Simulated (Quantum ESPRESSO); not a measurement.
Write an ASE script for Quantum ESPRESSO 7.5 that does the following.

```
Task                   : equation of state
Functional             : RPBE
Dispersion             : D4
Potentials or basis    : PseudoDojo 0.4.1 SR PBE standard
Cutoff                 : 544 eV
Density cutoff         : 2177 eV
k mesh                 : 11 × 11 × 11
Occupations            : fermi-dirac, width 0.05 eV
Spin                   : no spin polarisation
Dispersion computed by : dftd4 4.3.1 through ASE
Mixing beta            : 0.5
Most SCF iterations    : 120
SCF threshold          : 2e-10 Ry
```

The system is Al.

```
Al
1.0
     0.00000    2.02481    2.02481
     2.02481    0.00000    2.02481
     2.02481    2.02481    0.00000
Al
1
Direct
  0.00000 0.00000 0.00000
```

These files were run (other wordings do the same):

run.py

```python
import numpy as np
from ase.calculators.espresso import Espresso, EspressoProfile
from ase import Atoms

atoms = Atoms(['Al'],
              cell=[[0.0, 2.024805, 2.024805], [2.024805, 0.0, 2.024805], [2.024805, 2.024805, 0.0]],
              scaled_positions=[[0.0, 0.0, 0.0]],
              pbc=True)

input_data = {
    'control': {'calculation': 'scf', 'prefix': 'pwscf', 'outdir': './tmp', 'tprnfor': True, 'tstress': True, 'disk_io': 'nowf'},
    'system': {'ecutwfc': 40.0, 'nbnd': 6, 'input_dft': 'rpbe', 'occupations': 'smearing', 'smearing': 'fd', 'degauss': 0.00367493},
    'electrons': {'conv_thr': 2e-10, 'electron_maxstep': 120, 'mixing_beta': 0.5},
}
pseudopotentials = {'Al': 'Al.upf'}
profile = EspressoProfile(command='pw.x', pseudo_dir='pseudo')
dft = Espresso(profile=profile, input_data=input_data, pseudopotentials=pseudopotentials, kpts=(11, 11, 11), koffset=(0, 0, 0))
from ase.calculators.mixing import SumCalculator
from dftd4.ase import DFTD4
d4 = DFTD4(method='rpbe')
atoms.calc = SumCalculator([dft, d4])

from ase.eos import EquationOfState
from ase.units import GPa
cell, v, e = atoms.cell.copy(), [], []
for x in [0.94, 0.96, 0.98, 1.0, 1.02, 1.04, 1.06]:
    atoms.set_cell(cell * x ** (1 / 3), scale_atoms=True)
    v.append(atoms.get_volume() / len(atoms))
    e.append(atoms.get_potential_energy() / len(atoms))
    print(f'V {v[-1]:.6f} A^3/atom  E {e[-1]:.8f} eV/atom')
v0, e0, b0 = EquationOfState(v, e, eos='birchmurnaghan').fit()
print(f'V0 {v0:.5f} A^3/atom  E0 {e0:.6f} eV/atom  B0 {b0 / GPa:.2f} GPa')
```

Potentials or basis: PseudoDojo 0.4.1 SR PBE standard.

Command:

```console
$ OMP_NUM_THREADS=1 python run.py
```

It gave:

The equilibrium volume is 15.29 Å³/atom (rough: see the caveat) and the bulk modulus is 95 GPa (rough).

Caveat: the potentials were made for another functional, which shifts forces and pressure; the minimum lies near or beyond the end of the volumes run.

It took 24 s on 1 thread of Arm Neoverse V1, on a shared host, peak memory 0.08 GiB.
